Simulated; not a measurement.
Structure search for In₂Au

The calculation used DFT PBE, scalar-relativistic, plane waves, PAW. All cells share a 420 eV cutoff and Γ-centred k meshes spaced at most about 0.3 Å⁻¹ (about 0.25 or finer for metals, 2π included). No spin polarisation.

Energies over the elements count from the elements' standard structures at the same level, with no fitted energy shifts.

These are static total energies at zero pressure. Only the structures computed here compete, so a lower one can exist. Spin–orbit coupling, which can matter for Au, is left out.

Invented guesses and database cells were relaxed alike, and ends that match in structure were merged. ΔE counts from the first row. Coordination counts all near atoms (those within 1.25 times the shortest distance at each site; a plus sign parts nearer from farther groups; a slash parts the counts of unlike sites). The ends were matched against large subsets of the Crystallography Open Database and the Materials Project, so a missing match doesn't prove that a structure is unreported.

```
#                reached from             type and space group  atoms  Å³/atom      coordination  ΔE (meV/atom)  gap on mesh (eV)  in databases
1  a cell as deposited in COD        fluorite, Fm-3m (No. 225)      3     25.0      In 4+6, Au 8              0              0.00           COD
2          PtSe2 type (P-3m1)  cadmium iodide, P-3m1 (No. 164)      3     24.4      In 3+3, Au 6            117              0.00      no match
3         Hg2Rh type (P4/mmm)                 P4/mmm (No. 123)      3     26.0        In 8, Au 8            162              0.00      no match
4                 random cell                  F-43m (No. 216)      3     26.1  In 8/4+6, Au 4+6            255              0.00      no match
5                 random cell                 P4/mmm (No. 123)      3     31.2    In 2+2, Au 4+2            356              0.00      no match
```

The lowest: Space group Fm-3m (No. 225), cubic, a = 6.696 Å. In has 4 Au at 2.90 Å and 6 In at 3.35 Å; Au is surrounded by 8 In at 2.90 Å. Its energy over the elements is −0.24 eV/atom. It is a structure that the Crystallography Open Database (COD) lists.

```cif
data_structure
_symmetry_space_group_name_H-M 'Fm-3m'
_symmetry_Int_Tables_number 225
_cell_length_a 6.6958
_cell_length_b 6.6958
_cell_length_c 6.6958
_cell_angle_alpha 90.000
_cell_angle_beta 90.000
_cell_angle_gamma 90.000
_cell_volume 300.20
loop_
_atom_site_label
_atom_site_type_symbol
_atom_site_symmetry_multiplicity
_atom_site_Wyckoff_symbol
_atom_site_fract_x
_atom_site_fract_y
_atom_site_fract_z
_atom_site_occupancy
In1 In 8 c 0.25000 0.25000 0.75000 1
Au1 Au 4 a 0.00000 0.00000 0.00000 1
```

The second: Space group P-3m1 (No. 164), trigonal, a = 3.633 Å, c = 6.399 Å. In is surrounded by 3 Au at 2.87 Å, 3 In at 3.25 Å and 6 In at 3.63 Å; around Au lie 6 In at 2.87 Å and 6 Au at 3.63 Å. Counting all near atoms, the first has In 4+6, Au 8 and the second has In 3+3, Au 6. Cells relaxed within their symmetry can be saddle points.

```
CELL_PARAMETERS angstrom
3.63265 0.00000 0.00000
-1.81632 3.14596 0.00000
0.00000 0.00000 6.39949
ATOMIC_POSITIONS crystal
In 0.33333 0.66667 0.30558
In 0.66667 0.33333 0.69442
Au 0.00000 0.00000 0.00000
```

Some types were kept out of the candidates beforehand, so the set may lack a known form.
